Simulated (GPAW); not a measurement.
# YN (Fm-3m) in GPAW: notebook, part 3 of 3

GPAW 26.7.0.

**7. Relaxation of cell and atoms, PBEsol, target pressure 30 GPa, at which the enthalpy is minimised**

run.py

```python
from ase.filters import FrechetCellFilter
from ase.io import read, write
from ase.optimize import BFGS
from ase.units import GPa
from gpaw import GPAW, PW, setup_paths

setup_paths.insert(0, '.')

atoms = read('POSCAR')

calc = GPAW(mode=PW(800),
            xc='PBEsol',
            kpts={'size': (9, 9, 9), 'gamma': True},
            occupations={'name': 'fermi-dirac', 'width': 0.05},
            nbands=18,
            convergence={'density': 1e-05, 'forces': 0.0001},
            maxiter=150,
            txt='gpaw.txt')
atoms.calc = calc
opt = BFGS(FrechetCellFilter(atoms, scalar_pressure=30 * GPa), trajectory='relax.traj', logfile='-')
done = opt.run(fmax=0.02, steps=60)
calc.write('gs.gpw')
write('result.traj', atoms)
print('Converged:', done)
print('Cell:', atoms.cell.cellpar().round(4))
print('Volume:', round(atoms.get_volume(), 4))
print(atoms.get_scaled_positions().round(5))
```

POSCAR

```
YN
1.0
    0.0000000000      2.4385000000      2.4385000000
    2.4385000000      0.0000000000      2.4385000000
    2.4385000000      2.4385000000      0.0000000000
Y N
1 1
Direct
    0.0000000000      0.0000000000      0.0000000000
    0.5000000000      0.5000000000      0.5000000000
```

Potentials or basis: PAW data sets generated in the run's folder for this functional, pw.

On the command line:

```
gpaw-setup -f PBEsol N Y
OMP_NUM_THREADS=1 python run.py
```

gpaw.txt:

```text
__  _  _
 | _ |_)|_||  |
 |__||  | ||/\| - 26.7.0

Input parameters:
  mode=PW(ecut=800.0),
  convergence={'density': 1e-05, 'forces': 0.0001},
  kpts=MonkhorstPack(size=(9, 9, 9), gamma=True),
  maxiter=150,
  nbands=18,
  occupations=Occupations(name='fermi-dirac', width=0.05),
  xc=XC(name='PBEsol')

Diagonalizing LCAO Hamiltonian
Converting LCAO to pw mode

               N

       Y

Atoms  # Å, Bohr magnetons
|   | symbol |        x |        y |        z |    initial magnetic moments |
|---|--------|----------|----------|----------|-----------------------------|
| 0 |      Y | 0.000000 | 0.000000 | 0.000000 | ( 0.0000,  0.0000,  0.0000) |
| 1 |      N | 2.438500 | 2.438500 | 2.438500 | ( 0.0000,  0.0000,  0.0000) |

Unit cell  # Å
| periodic |        x |        y |        z |  lengths |    angles |
|----------|----------|----------|----------|----------|-----------|
|      yes | 0.000000 | 2.438500 | 2.438500 | 3.448560 | 60.000000 |
|      yes | 2.438500 | 0.000000 | 2.438500 | 3.448560 | 60.000000 |
|      yes | 2.438500 | 2.438500 | 0.000000 | 3.448560 | 60.000000 |

Number of symmetries: 48
Symmetry operations  # r_c * U_cc + t_c -> r_c
|    | kind |            matrix            |
|----|------|------------------------------|
|  0 |  σ   |  1, 0, 0,  1, 0,-1,  1,-1, 0 |
|  1 |  C2  |  1, 0, 0,  1,-1, 0,  1, 0,-1 |
|  2 |  E   |  1, 0, 0,  0, 1, 0,  0, 0, 1 |
|  3 |  σ   |  1, 0, 0,  0, 0, 1,  0, 1, 0 |
|  4 |  C4  |  1, 0,-1,  1, 0, 0,  1,-1, 0 |
[... 809 lines left out ...]
Atoms  # Å, Bohr magnetons
|   | symbol |        x |        y |        z |    initial magnetic moments |
|---|--------|----------|----------|----------|-----------------------------|
| 0 |      Y | 0.000000 | 0.000000 | 0.000000 | ( 0.0000,  0.0000,  0.0000) |
| 1 |      N | 2.319157 | 2.319157 | 2.319157 | ( 0.0000,  0.0000,  0.0000) |

Unit cell  # Å
| periodic |         x |         y |        z |  lengths |    angles |
|----------|-----------|-----------|----------|----------|-----------|
|      yes | -0.000000 |  2.319157 | 2.319157 | 3.279783 | 60.000000 |
|      yes |  2.319157 | -0.000000 | 2.319157 | 3.279783 | 60.000000 |
|      yes |  2.319157 |  2.319157 | 0.000000 | 3.279783 | 60.000000 |

Number of symmetries: 48
Symmetry operations  # r_c * U_cc + t_c -> r_c
|    | kind |            matrix            |
|----|------|------------------------------|
|  0 |  σ   |  1, 0, 0,  1, 0,-1,  1,-1, 0 |
|  1 |  C2  |  1, 0, 0,  1,-1, 0,  1, 0,-1 |
|  2 |  E   |  1, 0, 0,  0, 1, 0,  0, 0, 1 |
|  3 |  σ   |  1, 0, 0,  0, 0, 1,  0, 1, 0 |
|  4 |  C4  |  1, 0,-1,  1, 0, 0,  1,-1, 0 |
|  5 |  S6  |  1, 0,-1,  1,-1, 0,  1, 0, 0 |
|  6 |  σ   |  1, 0,-1,  0, 1,-1,  0, 0,-1 |
|  7 |  C3  |  1, 0,-1,  0, 0,-1,  0, 1,-1 |
|  8 |  S6  |  1,-1, 0,  1, 0, 0,  1, 0,-1 |
[... 208 lines left out ...]
|          1 |        -9.513 |     2.000 |
|          2 |        -9.513 |     2.000 |
|          3 |        -9.513 |     2.000 |
|          4 |        -3.156 |     2.000 |
|          5 |        10.030 |     0.230 |
|          6 |        10.030 |     0.230 |
|          7 |        10.030 |     0.230 |
|          8 |        13.352 |     0.000 |
|          9 |        13.352 |     0.000 |
|         10 |        13.352 |     0.000 |
|         11 |        15.699 |     0.000 |
|         12 |        15.786 |     0.000 |
|        ... |               |           |
|         17 |        36.439 |     0.000 |

No gap
No difference between direct/indirect transitions

Stress tensor  # eV/Ang^3
|         x |         y |         z |
|-----------|-----------|-----------|
| -0.185766 |  0.000000 | -0.000000 |
|  0.000000 | -0.185766 |  0.000000 |
| -0.000000 |  0.000000 | -0.185766 |

Forces  # eV/Ang
|        x |       y |        z |
|----------|---------|----------|
| -0.00000 | 0.00000 | -0.00000 |  # Y    0
| -0.00000 | 0.00000 |  0.00000 |  # N    1

# Writing to gs.gpw (mode='')
```

stdout:

```text
Step          Energy          fmax
BFGS:    0      -12.032348        3.006273
BFGS:    1      -12.339487        1.818406
BFGS:    2      -12.490115        0.263874
BFGS:    3      -12.494035        0.018449
Converged: True
Cell: [ 3.2798  3.2798  3.2798 60.     60.     60.    ]
Volume: 24.9471
[[0.  0.  0. ]
 [0.5 0.5 0.5]]
```

Results:

| Quantity | Value |
| --- | --- |
| Free energy | -17.1653 eV |
| Relaxed volume | 12.47 Å³/atom |
| Relaxed cell | a = 3.280 Å, b = 3.280 Å, c = 3.280 Å, α = 60.00°, β = 60.00°, γ = 60.00° |
| Space group after relaxing (to 0.05 Å) | Fm-3m (No. 225) |
| Energy change on relaxing (the enthalpy is what falls) | +148.8 meV/atom |
| Ionic steps | 4 |
| Pressure after relaxing | 29.8 GPa |
| Band gap on the k mesh | none (metal or under the smearing width) |

The path:
```csv
step,energy change (eV),largest force (eV/Å),pressure (GPa),volume (Å³)
1,0.0000,0.0000,-3.22,29.00
2,0.0318,0.0000,8.57,27.19
3,0.3596,0.0000,33.43,24.64
4,0.2976,0.0000,29.76,24.95
```

Final structure:
```cif
data_structure
_symmetry_space_group_name_H-M 'P 1'
_symmetry_Int_Tables_number 1
_cell_length_a 3.2798
_cell_length_b 3.2798
_cell_length_c 3.2798
_cell_angle_alpha 60.000
_cell_angle_beta 60.000
_cell_angle_gamma 60.000
_cell_volume 24.95
loop_
_atom_site_label
_atom_site_type_symbol
_atom_site_fract_x
_atom_site_fract_y
_atom_site_fract_z
_atom_site_occupancy
Y1 Y 0.00000 0.00000 0.00000 1
N1 N 0.50000 0.50000 0.50000 1
```

Caveat: the real-space grid changes only in steps as the cell moves.

**8. Overview**

```tsv
cell	target pressure	gap on the mesh (eV)	pressure (GPa)
relaxed	-	0.14	0.0
relaxed to 2 GPa	2 GPa	0.12	2.1
relaxed to 5 GPa	5 GPa	0.09	5.0
relaxed to 10 GPa	10 GPa	none	10.0
relaxed to 20 GPa	20 GPa	none	19.9
relaxed to 30 GPa	30 GPa	none	29.8
```

Alike in all rows: task relaxation of cell and atoms; level PBEsol; potentials or basis PAW data sets generated in the run's folder for this functional, pw; no spin polarisation; k mesh 9 × 9 × 9; cutoff (eV) 800; smearing fermi-dirac 0.05 eV.

Caveats: the real-space grid changes only in steps as the cell moves; an odd mesh through Γ misses points on the zone boundary, where band edges often lie (some runs).

Absolute energies hang on the potentials; compare differences alone.
